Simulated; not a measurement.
**LiSi under changes of volume**

One of the cells (15.049 Å³/atom); the others are scaled copies at fixed shape and fractional positions:

```
Si Li
1.0
     0.00000    3.11061    3.11061
     3.11061    0.00000    3.11061
     3.11061    3.11061    0.00000
Si Li
2 2
Direct
  0.50000 0.50000 0.50000
  0.75000 0.75000 0.75000
  0.25000 0.25000 0.25000
  0.00000 0.00000 0.00000
```

The cell comes from a database or a generator and needn't be the stable form of this composition.

- Program: an electronic-structure code
- Functional: PBE
- Potentials or basis: built-in PAW
- Cutoff: 420 eV (not typed: the program's choice for these potentials)
- k mesh: 7 × 7 × 7
- Occupations: fermi-dirac, width 0.05 eV
- Spin: no spin polarisation

```csv
volume (Å³/atom),energy over the lowest point (meV/atom),pressure (GPa)
14.146,7.13,2.6
14.447,?,?
14.748,0.64,0.7
15.049,0.00,-0.1
15.350,0.96,-0.9
15.651,3.39,-1.6
15.952,7.13,-2.3
```

**Question.** What does the run at 14.447 Å³/atom give?

**Answer.** Energy over the lowest point 2.99 meV/atom; pressure 1.7 GPa.

Worked out: A Birch-Murnaghan fit of order 3 (a polynomial in V^(-2/3)) to the other rows has its minimum at 15.01 Å³/atom with B0 = V·E''(V) = 42 GPa and B' = 2.9. It gives 2.96 meV/atom at 14.447 Å³/atom, against the run's 2.99, and -dE/dV = 1.7 GPa, against 1.7.

Energies are extrapolated to zero smearing.

Time and hardware: 7 timed runs behind this (PBE single point; inputs of 4 atoms) needed 0.6 to 1.1 s of wall time each (median 0.75 s), on 2 threads of Arm Neoverse V1. Launch command: `dft run input.yaml --threads 2 --pin off --max-ram 5120MiB --backend cpu --events-out ev --progress --plain --runs-dir out`. The hosts were shared, and the program was a development build.
